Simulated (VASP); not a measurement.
AgBr: single point with PBE0

The system is AgBr.

```xyz
2
Lattice="3.6041 0.0000 0.0000 0.0000 3.6041 0.0000 0.0000 0.0000 3.6041" Properties=species:S:1:pos:R:3 pbc="T T T"
Ag    0.0000    0.0000    0.0000
Br    1.8020    1.8020    1.8020
```

Measurements of this composition are mostly on another form, of space group No. 225.

```yaml
Program: VASP 6.6.1
Task: single point
Functional: PBE0
Potentials_or_basis: VASP PAW PBE potentials, release 64 (Ag, Br)
Cutoff: 520 eV
k_mesh: 3 × 3 × 3, shifted
Occupations: methfessel-paxton, width 0.1 eV
Spin: no spin polarisation
Dipole_correction: no
Exchange_at_q_=_0: truncated
Grid_for_exact_exchange_PRECFOCK: Normal
Further_INCAR_settings: ALGO = Normal; EDIFF = 1e-07; NBANDS = 16
```

* Pressure: -1.7 GPa
* Band gap on the k mesh: 4.40 eV, indirect (least direct gap 4.71 eV)

Levels at points of the mesh, in eV from the valence-band top:
```
           k point  band 6  band 7  band 8  band 9  band 10  band 11  band 12  band 13
(0.50, 0.50, 0.50)   -2.32   -0.41   -0.41   -0.41     6.19     6.19     6.19     7.98
```

It took 110 s on 1 thread of Intel(R) Xeon(R) Platinum 8259CL CPU @ 2.50GHz (Skylake/Cascade Lake) (shared host), peak memory 0.18 GiB.

Caveat: the k mesh is coarse (spacing up to 0.58 Å⁻¹), so the values aren't converged, least of all with exact exchange; the PAW data sets were made with another functional, which shifts forces and pressure a little. A k mesh can miss the band edges.
